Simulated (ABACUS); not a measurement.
## SnP under changes of volume

One of the cells (22.385 Å³/atom); the others are scaled copies at fixed shape and fractional positions:

```xyz
2
Lattice="-1.9203 1.9203 3.0350 1.9203 -1.9203 3.0350 1.9203 1.9203 -3.0350" Properties=species:S:1:pos:R:3 pbc="T T T"
Sn    0.0000    0.0000    0.0037
P     0.0000    0.0000    3.4684
```

The cell comes from a database or a generator and needn't be the stable form of this composition.

| Item | Value |
| --- | --- |
| Program | ABACUS 3.10.1 |
| Functional | PBE |
| Potentials or basis | PseudoDojo NC SR 0.4.1 PBE standard |
| Cutoff | 993 eV |
| Density cutoff | 3973 eV |
| Basis | plane waves |
| k mesh | 10 × 10 × 10 |
| Occupations | fermi-dirac, width 0.05 eV |
| Spin | no spin polarisation |

```csv
volume (Å³/atom),energy over the lowest point (meV/atom),pressure (GPa),largest force (eV/Å)
21.042,?,?,?
21.489,20.79,5.1,0.251
21.937,9.21,3.3,0.190
22.385,2.46,1.6,0.134
22.832,0.00,0.2,0.080
23.280,1.37,-1.1,0.028
23.728,6.14,-2.2,0.020
```

Task: What does the run at 21.042 Å³/atom give?

Result: Energy over the lowest point 37.77 meV/atom; pressure 7.1 GPa; largest force 0.315 eV/Å.

Worked out: A Birch-Murnaghan fit of order 3 (a polynomial in V^(-2/3)) to the other rows has its minimum at 22.89 Å³/atom with B0 = V·E''(V) = 69 GPa and B' = 4.9 at fixed shape and positions, which overstates the stiffness. It gives 37.75 meV/atom at 21.042 Å³/atom, against the run's 37.77, and -dE/dV = 7.1 GPa, against 7.1.

Energies are extrapolated to zero smearing.

Run times: 7 timed runs behind this (PBE equation of state; inputs of 2 atoms) took 18 to 23 s of wall time each (median 21 s), on 4 MPI ranks of Intel Xeon 6975P-C (Granite Rapids). Launch command: `OMP_NUM_THREADS=1 mpirun -np 4 abacus > log`. The hosts were shared, so the times are rough.
